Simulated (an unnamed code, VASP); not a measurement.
# CaSe in VASP and in the unnamed code

Contents of INCAR:

```
SYSTEM = CaSe
PREC = Accurate
ENCUT = 520
EDIFF = 1E-6
ISMEAR = 0
SIGMA = 0.02
LREAL = .FALSE.
LASPH = .TRUE.
NELM = 100
ALGO = Normal
ISIF = 2
LWAVE = .FALSE.
LCHARG = .FALSE.
GGA = PE
NBANDS = 15
```

The input KPOINTS:

```
Automatic mesh
0
G
  6 6 6
  0 0 0
```

File POSCAR:

```
CaSe
1.0
    0.0000000000      3.3000000000      3.3000000000
    3.3000000000      0.0000000000      3.3000000000
    3.3000000000      3.3000000000      0.0000000000
Ca Se
1 1
Direct
    0.0000000000      0.0000000000      0.0000000000
    0.8068181818      0.6931818182      0.8068181818
```

Input for the unnamed code:

```yaml
crystal:
  lattice:
    - [0.0, 3.3, 3.3]
    - [3.3, 0.0, 3.3]
    - [3.3, 3.3, 0.0]
  atoms:
    - { symbol: Ca, position: [0.0, 0.0, 0.0] }
    - { symbol: Se, position: [0.8068181818, 0.6931818182, 0.8068181818] }
basis:
  ecutwfc: 420
kpoints:
  mp_grid: { grid: [6, 6, 6] }
hamiltonian:
  xc: pbe
scf:
  occupations: { method: gaussian, width: 0.02 }
output:
  forces: true
  stress: true
  eigenvalues: true
```

Change from the starting cell: one atom moved.

Alike in both runs: task single point; functional PBE; k mesh 6 × 6 × 6; occupations gaussian, width 0.02 eV; no spin polarisation.

```csv
,VASP,unnamed code
version,VASP 6.6.1,unnamed code
potentials or method,"VASP PAW PBE potentials, release 64 (Ca_sv, Se)","scalar-relativistic, plane waves, PAW"
plane-wave cutoff (eV),520,420
valence electrons in the cell,16,26
```

```tsv
	VASP	unnamed code	unnamed code less VASP
gap on the k mesh at the Fermi level (eV)	2.88	2.88	0.000
least direct gap on the mesh (eV)	2.88	2.88	0.000
pressure (GPa)	1.4	1.3	-0.11
largest component of the traceless stress (GPa)	4.65	4.56	-0.091
rms of the force components (eV/Å)	0.776	0.766	-0.0095
```

Atom by atom the forces differ by 0.009 eV/Å (rms over components). The two sets of potentials don't hold the same shells in valence.

Caveats: forces of over 1 eV/Å show positions far from the minimum, so gaps and moduli don't describe the material at rest. A k mesh can miss the band edges.

Time and hardware:

|  | VASP | unnamed code |
| --- | --- | --- |
| wall time | not given | 9.5 s |
| run on | 1 core | 1 thread |
| processor | Intel Xeon Platinum 8559C (Emerald Rapids) | not recorded |
| launch command | `mpirun -np 1 vasp_std > vasp.out` | `dft run input.yaml --threads 1 --pin off --max-ram 1331MiB --backend cpu --events-out ev --progress --plain --runs-dir out` |

Each time is that of a single run on a host shared with other jobs, which can slow it. A time includes anything else that the run computed. The unnamed code was a development build. These times show the scale of the cost.
